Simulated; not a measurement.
Crystal: MnPt.

```
Pt Mn
1.0
     2.83000    0.00000    0.00000
     0.00000    2.83000    0.00000
     0.00000    0.00000    3.66000
Pt Mn
1 1
Direct
  0.50000 0.50000 0.50000
  0.00000 0.00000 0.00000
```

| Item | Value |
| --- | --- |
| Program | unnamed code |
| Task | relaxation of cell and atoms |
| Functional | revPBE |
| Dispersion | D3(BJ) |
| Potentials or basis | built-in PAW |
| Cutoff | 420 eV (not typed: the program's choice for these potentials) |
| k mesh | 9 × 9 × 7 |
| Occupations | fermi-dirac, width 0.05 eV |
| Spin | collinear spin, ferromagnetic start |
| Starting moments | [0.0, 4.0] μB |

At the start: volume 14.66 Å³/atom.

Question: Where does the relaxation end?

Answer: It ends after 6 steps and the volume is 14.55 Å³/atom (-0.8 %); space group P4/mmm (No. 123, to 0.05 Å); moment 4.42 μB per cell.

Step by step:
```csv
step,energy change (eV),largest force (eV/Å),volume (Å³)
1,0.0000,0.0000,29.31
2,-0.0230,0.0000,28.63
3,-0.0356,0.0000,28.84
4,-0.0397,0.0000,29.08
5,-0.0399,0.0000,29.09
6,-0.0398,0.0000,29.09
```

Final structure:
```
CELL_PARAMETERS angstrom
2.91618 0.00000 0.00000
0.00000 2.91618 0.00000
0.00000 0.00000 3.42090
ATOMIC_POSITIONS crystal
Pt 0.50000 0.50000 0.50000
Mn 0.00000 0.00000 0.00000
```

Caveat: the plane-wave basis is chosen anew once the cell has moved, so the energies of steps on either side of that aren't comparable; pairwise dispersion overbinds metals, which lowers pressure and volume; the PAW data sets come from PBE, with cores solved anew for the run's functional, which leaves a small shift of forces and pressure.

The revPBE+D3(BJ) cell relaxation behind this (2 atoms in its input) took 54 s of wall time on 2 threads of AMD EPYC (Zen 3), with a peak memory of 0.4 GiB. Command: `dft run input.yaml --threads 2 --pin off --max-ram 5632MiB --backend cpu --events-out ev --progress --plain --runs-dir out`. The host was shared, and the program was a development build.
